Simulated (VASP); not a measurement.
Write an ASE script for VASP 6.6.1 that does the following.

```
Task                   : single point
Functional             : PBE
Potentials or basis    : VASP PAW PBE potentials, release 64 (Sn, S)
Cutoff                 : 500 eV
k mesh                 : 8 × 8 × 8
Occupations            : gaussian, width 0.02 eV
Spin                   : no spin polarisation
Further INCAR settings : ALGO = Fast; EDIFF = 1.00e-06
```

The structure of SnS lies in POSCAR:

```
SnS
1.0
    0.0000000000      2.9000000000      2.9000000000
    2.9000000000      0.0000000000      2.9000000000
    2.9000000000      2.9000000000      0.0000000000
Sn S
1 1
Direct
    0.5000000000      0.5000000000      0.5000000000
    0.0000000000      0.0000000000      0.0000000000
```

Measurements of this composition are mostly on another form, of space group No. 62.

The input as run:

run.py

```python
from ase.calculators.vasp import Vasp
from ase.dft.bandgap import bandgap
from ase.io import read

atoms = read('POSCAR')
calc = Vasp(
    directory='calc',
    xc='pbe',
    pp='PBE',
    setups='minimal',
    prec='Accurate',
    encut=500,
    ediff=1e-06,
    ismear=0,
    sigma=0.02,
    lreal=False,
    lasph=True,
    nelm=60,
    algo='Fast',
    isif=2,
    lwave=False,
    lcharg=False,
    kpts=[8, 8, 8],
    gamma=True,
)
atoms.calc = calc

print('energy (eV):', atoms.get_potential_energy())
print('free energy (eV):', atoms.get_potential_energy(force_consistent=True))
print('forces (eV/A):')
print(atoms.get_forces())
print('stress (eV/A^3, Voigt):', atoms.get_stress())
print('Fermi level (eV):', calc.get_fermi_level())
gap, top, bottom = bandgap(calc)
print('band gap (eV):', gap, 'from (spin, k, band)', top, 'to', bottom)
```

Potentials or basis: VASP PAW PBE potentials, release 64 (Sn, S).

Launch:

```sh
$ python run.py
```

Results of the run:

| Item | Value |
| --- | --- |
| Pressure | 1.0 GPa |
| Band gap on the k mesh | 0.63 eV, direct |

Caveat: spin-orbit coupling is left out, which moves the levels of the heavy elements.

Run time: 9.9 s on 1 thread of AMD EPYC 9R45 (Zen 5), on a shared host, peak memory 0.14 GiB.
